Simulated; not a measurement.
Input and command of a calculation (plane waves; scalar-relativistic PAW potentials unless the input names others):

```yaml
crystal:
  lattice:
    - [0.0, 3.489758888, 2.1688319106]
    - [1.2538424675, 0.0, 2.1688319106]
    - [1.2538424675, 3.489758888, 0.0]
  atoms:
    - { symbol: B, position: [0.0001068737, 0.0001068737, 0.9998931263] }
    - { symbol: "N", position: [0.6665931163, 0.6665931163, 0.3334068837] }
basis:
  ecutwfc: 420
kpoints:
  mp_grid: { grid: [12, 12, 12] }
hamiltonian:
  xc: pbe
  dispersion: d3bj
scf:
  occupations: { method: fixed }
  max_iter: 100
output:
  forces: true
  eigenvalues: true
  stress: true
```

```bash
dft run input.yaml --threads 1 --pin off --max-ram 2560MiB --backend cpu --events-out ev --progress --plain --runs-dir out
```

Abridged log:
```
Basis set: ecut = 420 eV, 365 PW (Γ), exchange–correlation on 60×36×50 points (8 copies of the dense FFT grid, shifted against one another)
Bands: 8, of which v1, the nominal top of the filled ones, is band 4 counted from 1 (3 counted from 0)
Symmetry: 4 space group operations
k-points: 280 of 1728 (time reversal used)
SCF iter   1: F=—  HF=-542.678983 eV  |F-HF|=—  |Δ(HF+E_count)|=         —  Δρ=1.84e-3  dr2=2.64e-4  ethr=1.77e-3  ⟨swp⟩=4.0  Hψ=12783  notcnv=0  defer=437
SCF iter   2: F=—  HF=-542.679908 eV  |F-HF|=—  |Δ(HF+E_count)|=   9.25e-4  Δρ=9.17e-4  dr2=4.19e-5  ethr=3.30e-6  ⟨swp⟩=2.0  Hψ=6160  notcnv=0  defer=560
SCF iter   3: F=—  HF=-542.680047 eV  |F-HF|=—  |Δ(HF+E_count)|=   1.39e-4  Δρ=4.97e-4  dr2=8.12e-6  ethr=5.24e-7  ⟨swp⟩=2.1  Hψ=3561  notcnv=0  defer=475
SCF iter   4: F=—  HF=-542.680117 eV  |F-HF|=—  |Δ(HF+E_count)|=   6.93e-5  Δρ=1.20e-4  dr2=5.06e-7  ethr=1.01e-7  ⟨swp⟩=2.0  Hψ=3804  notcnv=0  defer=560
SCF iter   5: F=-542.680123 eV  HF=-542.680122 eV  |F-HF|=1.91e-7  |Δ(HF+E_count)|=   5.83e-6  Δρ=2.88e-5  dr2=5.65e-8  ethr=6.32e-9  ⟨swp⟩=2.0  Hψ=3302  notcnv=0  defer=560
SCF iter   6: F=-542.680123 eV  HF=-542.680123 eV  |F-HF|=4.32e-9  |Δ(HF+E_count)|=   2.05e-7  Δρ=3.22e-6  dr2=4.28e-10  ethr=7.06e-10  ⟨swp⟩=5.2  Hψ=12418  notcnv=0
SCF 1 converged in 6 iterations: F = -542.680123 eV  dr2 = 4.28e-10
SCF converged after 6 iterations
Free energy (F): -542.680123 eV
Harris-Foulkes:  -542.680123 eV  (|F-HF|=4.32e-9)
Internal energy: -542.680123 eV  (E = F + TS)
E sigma→0 (E₀):  -542.680123 eV
Fermi energy:    4.323713 eV
  E_disp       = -0.265267  (pairwise vdW)
--- Forces (eV/Å), atoms counted from 1 ---
  atom   1  B      0.00000000     0.00000000    -0.00515516
  atom   2  N      0.00000000     0.00000000     0.00515769
--- Stress (GPa, compression-positive) ---
        0.021723       0.000000       0.000000
        0.000000      -0.977800       0.000000
        0.000000       0.000000       0.297307
  P = ⅓ Tr σ = -0.2196 GPa (-2.196 kbar)
```

One setting here is unusual or wrong in general: fixed occupations typed without regard to the gap (scf.occupations: {"method": "gaussian", "width": 0.05} → {"method": "fixed"}). For this cell it did little harm to the result: the run converged in 6 SCF iterations (reference: 6) with an energy at zero smearing within 0.01 meV/atom of the reference's, pressure -0.22 GPa, largest force 0.005 eV/Å, gap on the mesh 3.84 eV. A reference run from the same start on usual settings converged with pressure -0.22 GPa, largest force 0.005 eV/Å, gap on the mesh 3.84 eV.

It took 4.7 s on 1 thread of Intel(R) Xeon(R) Platinum 8259CL CPU @ 2.50GHz (Skylake/Cascade Lake), on a shared host, peak memory 0.39 GiB.